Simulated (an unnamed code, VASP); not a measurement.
## TlCl in VASP and in the unnamed code

INCAR

```
PREC     = Accurate       # precision mode
ENCUT    = 520            # plane-wave cutoff, eV
EDIFF    = 1E-6           # SCF threshold, eV
ISMEAR   = 0              # smearing method
SIGMA    = 0.05           # smearing width, eV
LREAL    = False          # projectors in reciprocal space
LASPH    = True           # aspherical terms in the spheres
NELM     = 80             # most SCF steps
ALGO     = Normal         # electronic algorithm
ISIF     = 2              # what is computed and relaxed
LWAVE    = False          # write WAVECAR
LCHARG   = False          # write CHGCAR
GGA      = PE             # functional
IVDW     = 12             # dispersion correction
NBANDS   = 17             # bands
```

File KPOINTS:

```
Automatic mesh
0
Gamma
  8 8 8
```

The input POSCAR:

```
TlCl
1.0
    3.8340000000      0.0000000000      0.0000000000
    0.0000000000      3.8340000000      0.0000000000
    0.0000000000      0.0000000000      3.7764900000
Tl Cl
1 1
Direct
    0.0000000000      0.0000000000      0.0000000000
    0.5000000000      0.5000000000      0.5000000000
```

Input for the unnamed code:

```yaml
crystal:
  lattice:
    - [3.834, 0.0, 0.0]
    - [0.0, 3.834, 0.0]
    - [0.0, 0.0, 3.77649]
  atoms:
    - { symbol: Tl, position: [0.0, 0.0, 0.0] }
    - { symbol: Cl, position: [0.5, 0.5, 0.5] }
basis:
  ecutwfc: 420
kpoints:
  mp_grid: { grid: [8, 8, 8] }
hamiltonian:
  xc: pbe
  dispersion: d3bj
scf:
  occupations: { method: gaussian, width: 0.05 }
output:
  forces: true
  stress: true
  eigenvalues: true
```

Change from the starting cell: strain +0.000 along x and y, -0.015 along z, atoms carried along.

Alike in both runs: task single point; functional PBE; dispersion D3(BJ); k mesh 8 × 8 × 8; occupations gaussian, width 0.05 eV; no spin polarisation.

```csv
,VASP,unnamed code
version,VASP 6.6.1,unnamed code
potentials or method,"VASP PAW PBE potentials, release 64 (Tl_d, Cl)","scalar-relativistic, plane waves, PAW"
plane-wave cutoff (eV),520,420
valence electrons in the cell,20,20
```

The unnamed code gave:

- gap on the k mesh at the Fermi level (eV): 1.96
- least direct gap on the mesh (eV): 1.99
- pressure (GPa): 0.5
- largest component of the traceless stress (GPa): 0.28

Task: What did VASP give for the same quantities?

Result: gap on the k mesh at the Fermi level (eV): 1.97; least direct gap on the mesh (eV): 1.99; pressure (GPa): 0.4; largest component of the traceless stress (GPa): 0.28.

Caveats: spin-orbit coupling is left out, which as a rule narrows the gap of such compounds by several tenths of an eV. A k mesh can miss the band edges.
